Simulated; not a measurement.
# ScAs: do energies and stresses tell the same story?

Theory: DFT r2SCAN, scalar-relativistic, plane waves, PAW.

Settings: cutoff 500 eV, Γ-centred mesh 14×14×14 on the computed 2-atom cell, Gaussian smearing of 0.10 eV; no spin polarisation.

Relaxed cell: Fm-3m, a = 5.475 Å, b = 5.475 Å, c = 5.475 Å, α = 90.00°, β = 90.00°, γ = 90.00°, 2 atoms in the primitive cell. Whether it is the stable form of this composition wasn't checked.

Energies at zero smearing and pressures from the stress tensor, at volumes with shape and atoms relaxed:
| V (Å³/atom) | E − E(first) (meV/atom) | P (GPa) |
| --- | --- | --- |
| 19.282 | 0.00 | 6.40 |
| 19.898 | -17.83 | 2.96 |
| 20.513 | -23.38 | 0.00 |
| 21.129 | -18.35 | -2.56 |
| 21.744 | -4.18 | -4.77 |

Check P = −dE/dV between neighbouring volumes, and get the bulk modulus from the pressures alone.

With 1 eV/Å³ = 160.2 GPa:
```
middle V (Å³/atom)  −ΔE/ΔV (GPa) mean P (GPa)
            19.590         4.643         4.682
            20.206         1.446         1.480
            20.821        -1.310        -1.281
            21.436        -3.690        -3.664
```

The two differ by 0.04 GPa at most. The mean of two end pressures misses the average over a step by about ΔV² P″/12, up to 0.04 GPa here; with that taken off 0.00 GPa remains. Around V = 20.513 Å³/atom, the two neighbours give B = −V ΔP/ΔV = 20.513 × 5.52 / 1.231 = 92.1 GPa, against B0 = 91.7 GPa from the Birch–Murnaghan fit of the energies.

Cost: 6 runs of about 1.5 core-minutes in all, on Arm Neoverse V2 (shared hosts).